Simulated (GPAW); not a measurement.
Runs of GPAW 26.7.0 on SiC (Moissanite). It takes space group P6_3mc (No. 186, hexagonal). Conventional cell: a = 3.076 Å, b = 3.076 Å, c = 5.048 Å, α = 90.00°, β = 90.00°, γ = 120.00°. Around Si (site symmetry 3m) lie 4 C at 1.87 to 1.94 Å. Around C (site symmetry 3m) lie 4 Si at 1.87 to 1.94 Å. 

| task | level | cell | k mesh | optimizer | fmax | max steps | convergence | gap on the mesh (eV) | pressure (GPa) | relaxed volume (Å³/atom) | largest force (eV/Å) |
| --- | --- | --- | --- | --- | --- | --- | --- | --- | --- | --- | --- |
| relaxation of cell and atoms | PBEsol+D4 | relaxed | 7 × 7 × 4 | BFGS | 0.02 eV/Å | 60 | density=1e-05 forces=0.0001 | 2.43 | -0.1 | (b) | 0.02 |
| relaxation of cell and atoms | PBEsol+D3(BJ) | relaxed | 7 × 7 × 4 | BFGS | 0.02 eV/Å | 60 | density=1e-05 forces=0.0001 | 2.42 | 0.0 | 10.22 | 0.01 |
| relaxation of cell and atoms | PBEsol+D3 | relaxed | 7 × 7 × 4 | BFGS | 0.02 eV/Å | 60 | density=1e-05 forces=0.0001 | 2.43 | 0.0 | 10.32 | 0.01 |
| relaxation of cell and atoms | PBEsol+D3(BJ)+ATM | relaxed | 7 × 7 × 4 | BFGS | 0.02 eV/Å | 60 | density=1e-05 forces=0.0001 | 2.42 | 0.0 | 10.25 | 0.01 |
| relaxation of cell and atoms | PBEsol | relaxed | 7 × 7 × 4 | BFGS | 0.02 eV/Å | 60 | density=1e-05 forces=0.0001 | (a) | 0.0 | 10.39 | 0.02 |

Alike in all rows: potentials or basis PAW data sets generated in the run's folder for this functional, pw; no spin polarisation; cutoff (eV) 800; smearing fermi-dirac 0.05 eV.

Estimate the missing entries.

(a) 2.45; (b) 10.29.

Caveats: the real-space grid changes only in steps as the cell moves; an odd mesh through Γ misses points on the zone boundary, where band edges often lie.

Runs at the PBE level aren't shown here.

Time and hardware: 5 timed runs behind this (inputs of 4 atoms) took 2.1 to 2.7 min of wall time each (median 2.4 min), on one thread of Intel Xeon Platinum 8488C (Sapphire Rapids). Among them: PBEsol+D3 cell relaxation, 2.1 min; PBEsol+D3(BJ) cell relaxation, 2.4 min; PBEsol cell relaxation, 2.4 min; PBEsol+D4 cell relaxation, 2.6 min. This isn't a like-for-like benchmark. The hosts were shared with other jobs, which can slow a run.
